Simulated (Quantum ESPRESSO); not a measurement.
# HfH2 under changes of volume

One of the cells (8.792 Å³/atom); the others are scaled copies at fixed shape and fractional positions:

```
Hf H
1.0
    -1.73900    1.73900    2.18050
     1.73900   -1.73900    2.18050
     1.73900    1.73900   -2.18050
Hf H
1 2
Cartesian
  0.0000 0.0000 0.0000
  1.7390 0.0000 1.0902
  0.0000 1.7390 1.0902
```

```yaml
Program: Quantum ESPRESSO 7.5
Functional: PBE
Potentials_or_basis: SSSP 1.3 efficiency PBE
Cutoff: 816 eV
Density_cutoff: 6531 eV
k_mesh: 11 × 11 × 11
Occupations: fermi-dirac, width 0.05 eV
Spin: no spin polarisation
```

```tsv
volume (Å³/atom)	energy over the lowest point (meV/atom)	pressure (GPa)
8.265	13.97	9.6
8.440	5.54	5.8
8.616	?	?
8.792	0.00	-0.6
8.968	2.18	-3.4
9.144	7.26	-5.9
9.320	14.95	-8.1
```

Task: What does the run at 8.616 Å³/atom give?

Result: Energy over the lowest point 1.01 meV/atom; pressure 2.5 GPa.

Worked out: A Birch-Murnaghan fit of order 3 (a polynomial in V^(-2/3)) to the other rows has its minimum at 8.76 Å³/atom with B0 = V·E''(V) = 148 GPa and B' = 4.1 at fixed shape and positions, which overstates the stiffness. It gives 1.00 meV/atom at 8.616 Å³/atom, against the run's 1.01, and -dE/dV = 2.5 GPa, against 2.5.

Energies are extrapolated to zero smearing.

Timing: 6 timed runs behind this (PBE single point; inputs of 3 atoms) needed 26 to 31 s of wall time each (median 28 s), on one thread of Arm Neoverse V1. Launch command: `OMP_NUM_THREADS=1 pw.x -in pw.in > pw.out`. The hosts were shared with other jobs, which can slow a run.
